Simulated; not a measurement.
# CdBr2: how well frozen cores do

Aim: solve CdBr2 at one geometry with LAPW, all electrons, frozen-core PAW and datasets made for this crystal, and see where they agree.

The COD entry's cell or inner coordinates are ideal or old and differ from later refinements, so a difference from it is no clean test against experiment.

Computed with an electronic-structure code (DFT PBE, scalar-relativistic, unless a step's input says otherwise).

### Step 1. The starting structure

The structure is trigonal, space group R-3m (No. 166). The conventional cell has a = 3.950 Å, b = 3.950 Å, c = 18.670 Å, α = 90.00°, β = 90.00°, γ = 120.00°. Around Cd (site symmetry -3m) lie 6 Br at 2.76 Å. Around Br (site symmetry 3m) lie 3 Cd at 2.76 Å.

Coordinates:

```xyz
3
Lattice="1.9750 1.1403 6.2233 -1.9750 1.1403 6.2233 0.0000 -2.2805 6.2233" Properties=species:S:1:pos:R:3 pbc="T T T"
Cd    0.0000    0.0000    0.0000
Br    0.0000    0.0000    4.6675
Br    0.0000    0.0000   14.0025
```

Structure: COD 9009124, as refined from experiment and not relaxed.

Atoms are numbered in the order of the input: Cd1, Br2, Br3.

### Step 2. LAPW, all electrons

The input, input.yaml:

```yaml
crystal:
  lattice:
    - [1.9749999253, 1.1402667385, 6.22333]
    - [-1.9749999253, 1.1402667385, 6.22333]
    - [0.0, -2.2805334771, 6.22333]
  atoms:
    - { symbol: Cd, position: [0.0, 0.0, 0.0] }
    - { symbol: Br, position: [0.25, 0.25, 0.25] }
    - { symbol: Br, position: [0.75, 0.75, 0.75] }
kpoints:
  mp_grid: { grid: [8, 8, 8] }
  band_path:
    path:
      - [0.0, 0.0, 0.0]
      - [0.5, 0.5, 0.5]
      - [0.8109525135, 0.1890474865, 0.5]
      - [0.5, -0.1890474865, 0.1890474865]
      - [0.5, 0.0, 0.0]
      - [0.0, 0.0, 0.0]
      - [0.3445237433, -0.3445237433, 0.0]
      - [0.6554762567, 0.0, 0.3445237433]
      - [0.5, 0.0, 0.5]
    npoints: 8
scf:
  occupations: { method: fermi_dirac, width: 0.03 }
hamiltonian:
  xc: pbe
  pseudopotentials: { kind: all_electron, lapw: { basis_error: 0.0005 } }
output:
  forces: true
  stress: true
  eigenvalues: true
  fatbands: true
  populations: true
  dos: { projected: true, de: 0.2, e_range: [-14, 8] }
```

The log of the run:

```text
Cd: projections on atomic orbitals take those of the free atom 1s2 2s2 2p6 3s2 3p6 3d10 4s2 4p6 4d10 5s2, of charge +0.00 (hamiltonian.pseudopotentials.projection_atoms)
Br: projections on atomic orbitals take those of the free atom 1s2 2s2 2p6 3s2 3p6 3d10 4s2 4p5, of charge +0.00 (hamiltonian.pseudopotentials.projection_atoms)
LAPW: plane waves up to 8.208 Å⁻¹, error target 5.0e-4 eV per atom; small_component_spin mean_spin; Br in spheres of 1.311 Å, 25 of its electrons in bands, Dirac shells []; Cd in spheres of 1.449 Å, 20 of its electrons in bands, Dirac shells []
Engine: dft
Pseudopotentials: kind: all_electron
Pseudopotential: Cd, LAPW, valence charge 20, Koelling and Harmon's equation, gaussian nucleus
Pseudopotential: Br, LAPW, valence charge 25, Koelling and Harmon's equation, gaussian nucleus
Functional definition: PBE
  parameter kappa = 0.804
  parameter beta = 0.06672455060314922
  exchange = pbe_x(kappa = kappa, mu = beta*pi^2/3)
  correlation = pbe_c(beta = beta)
Crystal: 3 atoms, lattice volume = 84.091 Å³
Basis set: ecut = 256.66349438197767 eV, 797 PW (Γ), FFT grids on a1−a3, a2−a3, a3, exchange–correlation at level 2
Bands: 42, of which v1, the nominal top of the filled ones, is band 35 counted from 1 (34 counted from 0)
Symmetry: 12 space group operations
Space group: R-3m (ITA 166), of the structure as read, at distance tolerance 4.4e-5 Å
k-points: 65 of 512
Non-local potential: Cd, projectors of the file, none
Non-local potential: Br, projectors of the file, none
Initial density: superposition of atomic densities (chi_scale 0.1, normalization cell, long waves kept (reshape's long-wave potential 0.30 eV rms))
Initial wavefunctions: plane waves of lowest kinetic energy (no species holds an atomic orbital)
Functional: x = pbe(κ = 0.804, μ = 0.2195149727645171), c = pbe(β = 0.06672455060314922)
iter 1 solved again at ethr=1.67e-3 eV; its pass at ethr=1.00e-1 eV (dr2=1.17e0 eV) is discarded
SCF iter   1: F=—  HF=-294088.763994 eV  |F-HF|=—  |Δ(HF+E_count)|=         —  Δρ=2.34e-2  dr2=1.17e0  ethr=1.67e-3  ⟨swp⟩=2.0  Hψ=17299  notcnv=0
preconditioner: auto → Resta (q_TF=auto, 2.646 Å⁻¹)  ε∞=3.4  [insulator: Δε(μ)=3.287 eV  Ē_g=13.265 eV  σ=0.030 eV  W_gap=1.00  n_scr=28 (ndim 8)  ℏωp=20.6 eV  f_vac=0.228  D(μ)=0.00/eV (n_scr^D=0)  ε∞_Penn≈3.4]
SCF iter   2: F=—  HF=-294088.349150 eV  |F-HF|=—  |Δ(HF+E_count)|=   4.15e-1  Δρ=1.06e-2  dr2=1.90e-1  ethr=1.67e-3  ⟨swp⟩=2.8  Hψ=8465  notcnv=0
SCF iter   3: F=—  HF=-294088.316396 eV  |F-HF|=—  |Δ(HF+E_count)|=   3.28e-2  Δρ=5.53e-3  dr2=5.06e-2  ethr=2.71e-4  ⟨swp⟩=2.0  Hψ=8375  notcnv=0  defer=1
iter 4 solved again at ethr=4.38e-6 eV; its pass at ethr=7.23e-5 eV (dr2=3.06e-3 eV) is discarded
SCF iter   4: F=—  HF=-294088.311227 eV  |F-HF|=—  |Δ(HF+E_count)|=         —  Δρ=1.57e-3  dr2=3.06e-3  ethr=4.38e-6  ⟨swp⟩=2.0  Hψ=13975  notcnv=0
the basis was enlarged: its passes take 208.5 KiB over the memory plan, 1 of 1 planned eigensolver slots
SCF iter   5: F=—  HF=-294088.311609 eV  |F-HF|=—  |Δ(HF+E_count)|=   3.82e-4  Δρ=3.23e-4  dr2=9.33e-5  ethr=4.38e-6  ⟨swp⟩=2.0  Hψ=8026  notcnv=0
SCF iter   6: F=—  HF=-294088.311686 eV  |F-HF|=—  |Δ(HF+E_count)|=   7.67e-5  Δρ=1.17e-4  dr2=1.35e-5  ethr=1.33e-7  ⟨swp⟩=3.0  Hψ=8128  notcnv=0
SCF iter   7: F=—  HF=-294088.311682 eV  |F-HF|=—  |Δ(HF+E_count)|=   3.58e-6  Δρ=4.70e-5  dr2=1.77e-6  ethr=1.92e-8  ⟨swp⟩=3.0  Hψ=8129  notcnv=0
SCF iter   8: F=-294088.311685 eV  HF=-294088.311684 eV  |F-HF|=6.55e-8  |Δ(HF+E_count)|=   2.03e-6  Δρ=8.50e-6  dr2=8.12e-8  ethr=2.53e-9  ⟨swp⟩=3.0  Hψ=8269  notcnv=0
SCF 1 converged in 8 iterations: F = -294088.311685 eV  dr2 = 8.12e-8
NSCF: frozen V_eff on 65 k-points
SCF converged after 8 iterations
Free energy (F): -294088.311685 eV
Harris-Foulkes:  -294088.311684 eV  (|F-HF|=6.55e-8)
Internal energy: -294088.311685 eV  (E = F + TS)
E sigma→0 (E₀):  -294088.311685 eV
Fermi energy:    7.908408 eV
--- Per-component energies (eV) ---
  E_band       = -4363.837507
  E_kinetic    = 304897.526496
  E_xc         = -9233.604253
  E_electrostatic = -589752.233927  (all electrons and nuclei)
  E_smearing   = -0.000000  (= −TS)
  E_closure    = 0.000000  (closes the sum)
  E_atoms      = -294081.752445  (free atoms, spherical and without spin; not in F)
  Σ components = -294088.311685   (vs F -294088.311685, Δ=0.00e0)
  Basis errors (estimates in eV, not in F): energy 2.3e-4 per atom: plane waves 2.2e-4 (1.2e-4 summed), levels above the bands 3.1e-138, relativity 3.4e-8, radial functions 1.5e-5, core shells 1.5e-7; eigenvalues (radial functions only) 7.6e-7; not estimated: angular momenta, meshes, grids; target (lapw.basis_error) 5.0e-4; muffin-tin radii Br 1.311 Å, Cd 1.449 Å
--- Forces (eV/Å), atoms counted from 1 ---
  atom   1  Cd    -0.00000000     0.00000000     0.00000000
  atom   2  Br     0.00000000     0.00000000    -0.22752980
  atom   3  Br     0.00000000    -0.00000000     0.22752980
  max |Σ_I F_I| component: 1.64e-32 eV/Å
--- Stress (GPa, compression-positive) ---
        3.474134       0.000000       0.000000
        0.000000       3.474134       0.000000
        0.000000       0.000000       3.269745
  P = ⅓ Tr σ = 3.4060 GPa (34.060 kbar)
--- Band table (eV; the first three rows and the last of 65) ---
  k-point 0: bands = ["-224.1397", "-224.1397", "-159.5612", "-159.5612", "-159.5612", "-159.5612", "-159.5441", "-159.5441", "-94.3639", "-55.4447", "-55.4447", "-55.4415", "-52.8602", "-52.8602", "-52.8601", "-52.8601", "-52.8478", "-52.8478", "-52.8476", "-52.8476", "-52.8428", "-52.8428", "-7.5520", "-6.8942", "-0.6429", "-0.6429", "-0.5081", "-0.3170", "-0.3170", "2.8514", "5.9234", "5.9234", "6.2017", "6.2366", "6.2366", "9.3007", "11.7411", "14.4244", "14.4244", "16.6839", "17.1749", "17.1749"]
  k-point 1: bands = ["-224.1397", "-224.1397", "-159.5612", "-159.5612", "-159.5612", "-159.5612", "-159.5441", "-159.5441", "-94.3639", "-55.4448", "-55.4447", "-55.4415", "-52.8602", "-52.8602", "-52.8601", "-52.8601", "-52.8477", "-52.8477", "-52.8476", "-52.8476", "-52.8428", "-52.8428", "-7.4821", "-6.8904", "-0.6206", "-0.6059", "-0.4731", "-0.3281", "-0.3170", "2.9138", "5.3188", "5.7507", "5.7782", "6.2000", "6.2433", "9.9336", "12.3199", "13.7460", "14.6947", "16.4362", "17.0898", "17.3699"]
  k-point 2: bands = ["-224.1397", "-224.1397", "-159.5612", "-159.5612", "-159.5612", "-159.5612", "-159.5441", "-159.5441", "-94.3639", "-55.4451", "-55.4448", "-55.4415", "-52.8602", "-52.8602", "-52.8601", "-52.8601", "-52.8477", "-52.8477", "-52.8477", "-52.8476", "-52.8428", "-52.8428", "-7.3029", "-6.8832", "-0.5823", "-0.5350", "-0.3747", "-0.3510", "-0.2972", "3.0321", "4.4251", "4.9212", "5.4445", "6.1021", "6.1177", "10.7168", "12.7646", "14.0368", "15.2063", "15.6613", "16.3844", "17.2238"]
  k-point 64: bands = ["-224.1397", "-224.1397", "-159.5612", "-159.5612", "-159.5612", "-159.5612", "-159.5441", "-159.5441", "-94.3639", "-55.4447", "-55.4447", "-55.4415", "-52.8602", "-52.8602", "-52.8601", "-52.8601", "-52.8477", "-52.8477", "-52.8476", "-52.8476", "-52.8428", "-52.8428", "-7.3814", "-7.1003", "-0.6407", "-0.6407", "-0.4724", "-0.3168", "-0.3168", "3.5042", "4.8490", "5.7800", "5.7800", "6.3741", "6.3741", "10.6318", "11.8002", "14.6893", "14.6893", "16.2208", "16.3198", "17.5674"]
--- Löwdin populations: 3 sites ---
  site symbol       q [e]
     0     Cd     46.7269
     1     Br     35.5379
     2     Br     35.5379
  spilling = 0.001673 (of n_electrons = 118.000000)
```

Wall time 63 s (1 thread, shared host).

Result: pressure 3.41 GPa; gap 2.88 eV, indirect from Γ–S0 to Γ; largest force 0.228 eV/Å.

Levels at the path's labelled points, in eV from the valence-band top:

| point | band 32 | band 33 | band 34 | band 35 | band 36 | band 37 | band 38 |
| --- | --- | --- | --- | --- | --- | --- | --- |
| Γ | -0.50 | -0.22 | -0.19 | -0.19 | 2.88 | 5.32 | 8.00 |
| T | -0.64 | -0.64 | -0.05 | -0.05 | 4.21 | 5.38 | 8.26 |
| H2 | -2.25 | -1.90 | -0.61 | -0.48 | 4.38 | 6.92 | 7.63 |
| H0 | -2.25 | -1.90 | -0.61 | -0.48 | 4.38 | 6.92 | 7.63 |
| L | -1.76 | -1.42 | -0.86 | -0.41 | 4.14 | 6.44 | 8.15 |
| Γ | -0.50 | -0.22 | -0.19 | -0.19 | 2.88 | 5.32 | 8.00 |
| S0 | -2.44 | -1.90 | -0.62 | -0.50 | 4.42 | 7.09 | 7.56 |
| S2 | -2.44 | -1.90 | -0.62 | -0.50 | 4.42 | 7.09 | 7.56 |
| F | -1.63 | -1.36 | -0.11 | -0.04 | 3.43 | 5.64 | 7.64 |

### Step 3. Frozen-core PAW

input.yaml, as its differences from that of step 2:

```diff
@@ -27,3 +27,3 @@
   xc: pbe
-  pseudopotentials: { kind: all_electron, lapw: { basis_error: 0.0005 } }
+  pseudopotentials: { kind: paw }
 output:
@@ -32,4 +32,5 @@
   eigenvalues: true
-  fatbands: true
+  efg: { contact_densities: true }
   populations: true
+  bader: true
   dos: { projected: true, de: 0.2, e_range: [-14, 8] }
```

The log of the run:

```text
basis.fft_grid_basis auto: the FFT boxes are laid along the combinations [[1, 0, -1], [0, 1, -1], [0, 0, 1]] of the cell's own vectors, 3.950, 3.950 and 6.628 Å long. The dense box has 27×27×45 points. Along the cell's own vectors, as sized, it would have 45×45×45, 2.78 times as many. Of the 12 symmetry operations that the crystal satisfies within crystal.symmetry.tolerance (time reversal apart; of a slab, those that keep its plane) the dense box along the cell's own vectors carries 12, and the one as laid loses 8 of those. basis.fft_grid_basis: typed keeps the cell's own vectors: state it where this run's energies or levels are differenced outside the engine with another run's, or held beside a run that keeps those vectors.
Cd: output.efg is read without spin–orbit coupling, which moves field gradients at and beside such atoms by some per cent and up to a factor of two; PAW files take it under magnetization.noncollinear and magnetization.spin_orbit
[... 1 set-up line as earlier in the session ...]
Pseudopotentials: kind: paw
Pseudopotential: Cd, paw, valence charge 20, recommended cutoff 420 eV (normal)
Pseudopotential: Br, paw, valence charge 7, recommended cutoff 420 eV (normal)
[... 5 set-up lines as earlier in the session ...]
Crystal: 3 atoms, lattice volume = 84.091 Å³
Basis set: ecut = 420 eV, 1671 PW (Γ), FFT grids on a1−a3, a2−a3, a3, exchange–correlation on 54×54×90 points (8 copies of the dense FFT grid, shifted against one another)
Bands: 21, of which v1, the nominal top of the filled ones, is band 17 counted from 1 (16 counted from 0)
[... 2 set-up lines as earlier in the session ...]
k-points: 65 of 512
Non-local potential: Cd, projectors of the file, l = 0: 3, l = 1: 2, l = 2: 2, l = 3: 1
Non-local potential: Br, projectors of the file, l = 0: 2, l = 1: 2, l = 2: 2
PAW form: soft (Blöchl's): semilocal exchange-correlation on the pseudo side does not see the compensation charge
PAW one-centre angular grid: Cd, 590 points (default); XC on 64 Gauss nodes
PAW one-centre angular grid: Br, 110 points (default); XC on 64 Gauss nodes
Initial density: superposition of atomic densities (neutral atoms: chi_scale 0, normalization atom), corrected by the library's trained network
Initial wavefunctions: pseudopotential atomic-orbital guess
[... 1 set-up line as earlier in the session ...]
SCF iter   1: F=—  HF=-13823.374093 eV  |F-HF|=—  |Δ(HF+E_count)|=         —  Δρ=4.20e-4  dr2=6.04e-5  ethr=1.77e-3  ⟨swp⟩=6.1  Hψ=6711  notcnv=0
preconditioner: auto → Resta (q_TF=auto, 2.346 Å⁻¹)  ε∞=3.9  [insulator: Δε(μ)=2.878 eV  Ē_g=12.161 eV  σ=0.030 eV  W_gap=1.00  n_scr=22 (ndim 8)  ℏωp=20.6 eV  f_vac=0.079  D(μ)=0.00/eV (n_scr^D=0)  ε∞_Penn≈3.9]
SCF iter   2: F=—  HF=-13823.375170 eV  |F-HF|=—  |Δ(HF+E_count)|=   1.08e-3  Δρ=2.90e-4  dr2=5.52e-5  ethr=1.78e-7  ⟨swp⟩=4.0  Hψ=4433  notcnv=0
SCF iter   3: F=—  HF=-13823.375210 eV  |F-HF|=—  |Δ(HF+E_count)|=   4.03e-5  Δρ=1.03e-4  dr2=4.43e-6  ethr=1.62e-7  ⟨swp⟩=2.0  Hψ=1755  notcnv=0
SCF iter   4: F=—  HF=-13823.375222 eV  |F-HF|=—  |Δ(HF+E_count)|=   1.20e-5  Δρ=2.21e-5  dr2=5.46e-7  ethr=1.30e-8  ⟨swp⟩=2.0  Hψ=2210  notcnv=0
SCF iter   5: F=—  HF=-13823.375223 eV  |F-HF|=—  |Δ(HF+E_count)|=   5.29e-7  Δρ=1.17e-5  dr2=1.23e-7  ethr=1.61e-9  ⟨swp⟩=2.1  Hψ=1770  notcnv=0
SCF iter   6: F=-13823.375223 eV  HF=-13823.375223 eV  |F-HF|=1.03e-8  |Δ(HF+E_count)|=   6.75e-8  Δρ=4.84e-6  dr2=2.69e-8  ethr=2.94e-10  ⟨swp⟩=5.7  Hψ=5702  notcnv=0
SCF 1 converged in 6 iterations: F = -13823.375223 eV  dr2 = 2.69e-8
NSCF: frozen V_eff on 65 k-points
SCF converged after 6 iterations
Free energy (F): -13823.375223 eV
Harris-Foulkes:  -13823.375223 eV  (|F-HF|=1.03e-8)
Internal energy: -13823.375223 eV  (E = F + TS)
E sigma→0 (E₀):  -13823.375223 eV
Fermi energy:    6.106330 eV
--- Per-component energies (eV) ---
  E_band       = -556.725001
  E_kinetic    = 772.201632
  E_local      = -5130.280429  (includes V_loc(G=0)·N_el)
  E_nonlocal   = 175.894747
  E_hartree    = 2309.695019
  E_xc         = -705.139561
  E_vxc        = -428.047770  (∫ρ·V_xc dr)
  E_paw        = -8578.279578  (= ΣΔE_a)
  E_vpaw       = -565.892742  (= ΣTr[D̂ρ^β])
  E_aug_tail   = 0.000013  (compensation charges beyond the density's cutoff)
  E_ewald      = -2667.467067
  E_smearing   = -0.000000  (= −TS)
  E_closure    = -0.000000  (closes the sum)
  Σ components = -13823.375223   (vs F -13823.375223, Δ=0.00e0)
--- Forces (eV/Å), atoms counted from 1 ---
  atom   1  Cd     0.00000000     0.00000000    -0.00000000
  atom   2  Br     0.00000000     0.00000000    -0.22843386
  atom   3  Br     0.00000000    -0.00000000     0.22843386
  max |Σ_I F_I| component: 3.62e-31 eV/Å
--- Stress (GPa, compression-positive) ---
        3.479614       0.000000       0.000000
        0.000000       3.479614       0.000000
       -0.000000       0.000000       3.272113
  P = ⅓ Tr σ = 3.4104 GPa (34.104 kbar)
--- PAW observables at the nuclei: V_zz in 10²¹ V/m², potentials from the cell's mean, atoms counted from 1 ---
  atom   1  Cd V_zz =    +0.789108   η = 0.0000   by run symmetry: allowed
            electrostatic potential = -7703.316064 V   contact ρ = 1035878.766151 e/Å³
  atom   2  Br V_zz =    -4.304850   η = 0.0000   by run symmetry: allowed
            electrostatic potential = -4907.795275 V   contact ρ = 293245.322093 e/Å³
  atom   3  Br V_zz =    -4.304850   η = 0.0000   by run symmetry: allowed
            electrostatic potential = -4907.795275 V   contact ρ = 293245.322093 e/Å³
--- Band table (eV; the first three rows and the last of 65) ---
  k-point 0: bands = ["-96.1562", "-57.2386", "-57.2386", "-57.2351", "-9.3519", "-8.6931", "-2.4423", "-2.4423", "-2.3066", "-2.1155", "-2.1155", "1.0520", "4.1223", "4.1223", "4.4024", "4.4359", "4.4359", "7.4970", "9.9369", "12.6169", "12.6169"]
  k-point 1: bands = ["-96.1562", "-57.2388", "-57.2387", "-57.2351", "-9.2819", "-8.6893", "-2.4199", "-2.4051", "-2.2715", "-2.1265", "-2.1154", "1.1143", "3.5170", "3.9502", "3.9768", "4.3993", "4.4432", "8.1306", "10.5158", "11.9406", "12.8873"]
  k-point 2: bands = ["-96.1562", "-57.2391", "-57.2387", "-57.2351", "-9.1025", "-8.6822", "-2.3816", "-2.3339", "-2.1730", "-2.1495", "-2.0955", "1.2320", "2.6229", "3.1198", "3.6427", "4.3018", "4.3171", "8.9146", "10.9593", "12.2341", "13.3992"]
  k-point 64: bands = ["-96.1562", "-57.2386", "-57.2386", "-57.2351", "-9.1815", "-8.8990", "-2.4401", "-2.4401", "-2.2708", "-2.1153", "-2.1153", "1.7062", "3.0473", "3.9789", "3.9789", "4.5734", "4.5734", "8.8271", "9.9980", "12.8812", "12.8812"]
--- Löwdin populations: 3 sites ---
  site symbol       q [e]
     0     Cd     18.7414
     1     Br      7.5269
     2     Br      7.5269
  spilling = 0.006025 (of n_electrons = 34.000000)
--- Bader charges: 3 sites ---
  site symbol  charge [e]  shift [e]
     0     Cd      0.9785     0.0013
     1     Br     -0.4893     0.0007
     2     Br     -0.4893     0.0007
  estimated error of the sums over rays = 4.3e-4 e
```

Run time: 27 s. Hardware: 1 thread, shared host.

In short: pressure 3.41 GPa; gap 2.87 eV, indirect from Γ–S0 to Γ; largest force 0.228 eV/Å; Vzz Cd1 0.79 (η = 0.00), Br2 -4.30 (η = 0.00) (10²¹ V/m²).

| atom | Bader charge (e) | basin volume (Å³) |
| --- | --- | --- |
| Cd1 | +0.98 | 17.05 |
| Br2 | -0.49 | 33.36 |

### Step 4. Datasets made for this crystal

input.yaml, as its differences from that of step 3:

```diff
@@ -27,3 +27,3 @@
   xc: pbe
-  pseudopotentials: { kind: paw }
+  pseudopotentials: { kind: all_electron, datasets: crystal }
 output:
@@ -33,4 +33 @@
   efg: { contact_densities: true }
-  populations: true
-  bader: true
-  dos: { projected: true, de: 0.2, e_range: [-14, 8] }
```

The log of the run (excerpt; [...] marks lines left out):

```text
[...]
Cd: output.efg is read without spin–orbit coupling, which moves field gradients at and beside such atoms by some per cent and up to a factor of two; PAW files take it under magnetization.noncollinear and magnetization.spin_orbit
[...]
[... 1 set-up line as earlier in the session ...]
Pseudopotential: Cd, paw, valence charge 20, recommended cutoff 240 eV (normal), Koelling and Harmon's equation, gaussian nucleus
Pseudopotential: Br, paw, valence charge 7, recommended cutoff 240 eV (normal), Koelling and Harmon's equation, gaussian nucleus
[... 1 set-up line as earlier in the session ...]
[...]
Crystal: 3 atoms, lattice volume = 84.091 Å³
Basis set: ecut = 240 eV, 675 PW (Γ), FFT grids on a1−a3, a2−a3, a3, exchange–correlation on 40×40×72 points (8 copies of the dense FFT grid, shifted against one another)
Bands: 17, of which v1, the nominal top of the filled ones, is band 13 counted from 1 (12 counted from 0)
[...]
        3.473703       0.000000       0.000000
        0.000000       3.473703       0.000000
        0.000000       0.000000       3.268986
  P = ⅓ Tr σ = 3.4055 GPa (34.055 kbar)
  It holds what live shells' own plane waves past their cutoff add
--- PAW observables at the nuclei: V_zz in 10²¹ V/m², potentials from the cell's mean, atoms counted from 1 ---
  atom   1  Cd V_zz =    +0.795304   η = 0.0000   by run symmetry: allowed
            electrostatic potential = -7703.196631 V   contact ρ = 1035859.245046 e/Å³
  atom   2  Br V_zz =    -4.284025   η = 0.0000   by run symmetry: allowed
            electrostatic potential = -4907.640982 V   contact ρ = 293319.453137 e/Å³
  atom   3  Br V_zz =    -4.284025   η = 0.0000   by run symmetry: allowed
            electrostatic potential = -4907.640982 V   contact ρ = 293319.453137 e/Å³
--- Band table (eV; the first three rows and the last of 65) ---
  k-point 0: bands = ["-7.5518", "-6.8941", "-0.6425", "-0.6425", "-0.5075", "-0.3165", "-0.3165", "2.8515", "5.9236", "5.9236", "6.2018", "6.2368", "6.2368", "9.3008", "11.7411"]
[...]
```

Wall time 19 s (1 thread, shared host).

Result: pressure 3.41 GPa; gap 2.88 eV, indirect from Γ–S0 to Γ; largest force 0.228 eV/Å; Vzz Cd1 0.80 (η = 0.00), Br2 -4.28 (η = 0.00) (10²¹ V/m²).

| atom | contact density (e/Å³) |
| --- | --- |
| Cd1 | 1035859 |
| Br2 | 293319.5 |

### Step 5. Side by side

Highest filled and lowest empty level at the labelled points (eV from each run's valence-band top):

| point | LAPW top | LAPW bottom | PAW top | PAW bottom | crystal datasets top | crystal datasets bottom |
| --- | --- | --- | --- | --- | --- | --- |
| Γ | -0.19 | 2.88 | -0.19 | 2.87 | -0.19 | 2.88 |
| T | -0.05 | 4.21 | -0.05 | 4.20 | -0.05 | 4.21 |
| H2 | -0.48 | 4.38 | -0.48 | 4.38 | -0.48 | 4.38 |
| H0 | -0.48 | 4.38 | -0.48 | 4.38 | -0.48 | 4.38 |
| L | -0.41 | 4.14 | -0.42 | 4.14 | -0.41 | 4.14 |
| Γ | -0.19 | 2.88 | -0.19 | 2.87 | -0.19 | 2.88 |
| S0 | -0.50 | 4.42 | -0.50 | 4.42 | -0.50 | 4.42 |
| S2 | -0.50 | 4.42 | -0.50 | 4.42 | -0.50 | 4.42 |
| F | -0.04 | 3.43 | -0.04 | 3.43 | -0.04 | 3.43 |

| method | pressure (GPa) | gap (eV) | largest force (eV/Å) | Vzz Cd1 (10²¹ V/m²) | Vzz Br2 (10²¹ V/m²) | SCF cycles, all passes |
| --- | --- | --- | --- | --- | --- | --- |
| LAPW | 3.41 | 2.88 | 0.228 | – | – | 8 |
| PAW | 3.41 | 2.87 | 0.228 | 0.79 | -4.30 | 6 |
| crystal datasets | 3.41 | 2.88 | 0.228 | 0.80 | -4.28 | 8 |

### Step 6. Results

```
           quantity                                               value
           pressure      LAPW 3.41, PAW 3.41, crystal datasets 3.41 GPa
         gap (LAPW)                    2.88 eV, indirect from Γ–S0 to Γ
      largest force  LAPW 0.228, PAW 0.228, crystal datasets 0.228 eV/Å
Bader charges (PAW)                              Cd1 +0.98, Br2 -0.49 e
```

**Reading.** The pressure of 3.4 GPa pushes the cell to expand, with the atoms held in place. The gap is 2.88 eV, indirect from Γ–S0 to Γ. It is the Kohn-Sham gap of a semilocal functional, which mostly lies below the gap found in experiment. Br 4p states make 96 % of the projected weight in the top eV of the valence band. The projection holds only the free atom's occupied shells (Cd 5s, Cd 4d, Br 4p in this range). The field gradient at Br2, the largest by crystal datasets, is -4.30 by PAW and -4.28 by crystal datasets (10²¹ V/m²), within 5 %. No spin–orbit coupling: at heavy atoms the gradients can be off by tens of per cent for that reason. PAW lies less than 0.01 GPa from LAPW in pressure and less than 0.01 eV in the gap. The forces differ by at most 1 meV/Å in a component, on a largest force of 0.228 eV/Å. The price, with the outputs that each input asks for: 63 s for LAPW against 27 s for PAW, about 2.3 to one.
